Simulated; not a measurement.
An input for the program (ThP):

input.yaml

```yaml
crystal:
  lattice: { a: 5.824, b: 5.824, c: 5.824, alpha: 90.0, beta: 90.0, gamma: 90.0 }
  space_group: 225
  reduce_to_primitive: true
  atoms:
    - { symbol: Th, wyckoff: "4b", position: [0.5, 0.0, 0.0] }
    - { symbol: P, wyckoff: "4a", position: [0.0, 0.0, 0.0] }
hamiltonian:
  xc: r2scan
  pseudopotentials: { kind: paw }
  hubbard:
    sites: [{ species: Th, l: f, u_eff: linear-response }]
    lr: { qmesh: [2, 2, 2] }
kpoints:
  mp_grid: { grid: [5, 5, 5] }
scf:
  occupations: { method: tetrahedron }
output:
  forces: true
  stress: true
```

Potentials or basis: built-in PAW.

Command:

```sh
$ dft run input.yaml --threads 2 --pin off --max-ram 5120MiB --backend cpu --events-out ev --progress --plain --runs-dir out
```

How does this run end?

The run stopped without a result. It printed:

Output:

```text
Error: hamiltonian.hubbard.lr.qmesh with scf.occupations.method: tetrahedron|tetrahedron_uncorrected without checkpoint.read — under tetrahedra the response fills whole bands, equally many in both spin channels; set scf.occupations.method to a smearing scheme or, for an insulator, to fixed, or omit hamiltonian.hubbard.lr.qmesh, so that shifted SCFs measure the parameters on one cell, or on those of lr_supercell where it is served
```

Time and hardware: the run behind this (2 atoms in its input) lasted 0.02 s of wall time on 2 threads of Intel Xeon Platinum 8488C (Sapphire Rapids). The host was shared with other jobs. The program was a development build.
